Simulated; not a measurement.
## CS₂ on several surfaces: where does it stick?

Plane-wave DFT, PBE+D3(BJ), scalar-relativistic PAW potentials, cutoff 420 eV, no spin-orbit coupling; no spin polarisation. One CS₂ on the relaxed slab of each surface, relaxed from 2 starts; the lowest end is kept. E_ads counts from the clean slab and the free molecule, negative is bound, no zero-point or thermal terms.

| surface | area per molecule (Å²) | slab thickness (Å) |
| --- | --- | --- |
| ZnSe (F-43m)(110), top plane ZnSe | 45 | 6.0 |
| WC (P-6m2)(101), top plane C | 44 | 6.0 |
| Pt (Fm-3m)(100), top plane Pt | 31 | 5.9 |
| Ti (P6_3/mmc)(001), top plane Ti | 29 | 6.9 |

Question: Order the surfaces by binding, and say what becomes of the molecule.

Answer:
| surface | E_ads (eV) | ends as | lowest atom over the slab (Å) |
| --- | --- | --- | --- |
| Ti (P6_3/mmc)(001), top plane Ti | -6.19 | one piece | 1.19 |
| Pt (Fm-3m)(100), top plane Pt | -2.00 | one piece | 2.27 |
| WC (P-6m2)(101), top plane C | -1.70 | one piece | 1.89 |
| ZnSe (F-43m)(110), top plane ZnSe | -0.48 | one piece | 1.68 |

Question: What does that mean for selective growth or etching at 600 K?

Answer: Where it stays in one piece the residence time is τ = 10⁻¹³ s × exp(−E_ads/k_BT): Ti (P6_3/mmc)(001), top plane Ti 10^39 s, Pt (Fm-3m)(100), top plane Pt 10^4 s, WC (P-6m2)(101), top plane C 10^1 s, ZnSe (F-43m)(110), top plane ZnSe 10^-9 s. Times of over a second mean that it doesn't desorb within a process step: it stays, reacts or is displaced. The spread of 5.71 eV between the strongest and the weakest surface is 110 k_BT, which favours Ti (P6_3/mmc)(001), top plane Ti. Selectivity in a process also hangs on barriers, coverage, defects and the groups that really cover the surface; few starts were tried, so lower ends can exist.

Spin-orbit coupling, left out, matters for the members with heavy elements. Slabs are thin, meshes coarse (errors of a tenth or two of an eV), and their faces ideal or simply closed, not reconstructed as in a reactor.

Cost: about 520 core-minutes for the runs cited, on Arm Neoverse V2, Intel Xeon Platinum 8259CL (Skylake/Cascade Lake), Arm Neoverse V1 (shared hosts).